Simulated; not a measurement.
Input and command of a plane-wave DFT calculation:

```yaml
crystal:
  lattice:
    - [0.0, 2.7552183365, 2.7827705199]
    - [2.7552183365, 0.0, 2.7827705199]
    - [2.7552183365, 2.7552183365, 0.0]
  atoms:
    - { symbol: Ca, position: [0.0, 0.0, 0.0] }
    - { symbol: F, position: [0.25, 0.25, 0.25] }
    - { symbol: F, position: [0.75, 0.75, 0.75] }
basis:
  ecutwfc: 420
kpoints:
  mp_grid: { grid: [8, 8, 8] }
hamiltonian:
  xc: pbe
scf:
  occupations: { method: gaussian, width: 0.05 }
output:
  forces: true
  stress: true
  eigenvalues: true
  write_density: true
  write_potential: true
  elf: true
  volumetric_format: npy
```

```bash
dft run input.yaml --threads 1 --pin off --max-ram 2560MiB --backend cpu --events-out ev --progress --plain --runs-dir out
```

Processor: AMD EPYC 7R43 64-Core Processor (Zen 3), 1 thread, on a host shared with other jobs.

Q: How long does it run, and how much memory does it take?

A: About 2.9 s on 1 thread of AMD EPYC 7R43 64-Core Processor (Zen 3), on a shared host, peak memory 0.37 GiB. It solves 16 bands at 59 k points (the mesh reduced by symmetry) with about 869 plane waves, in 6 SCF iterations.
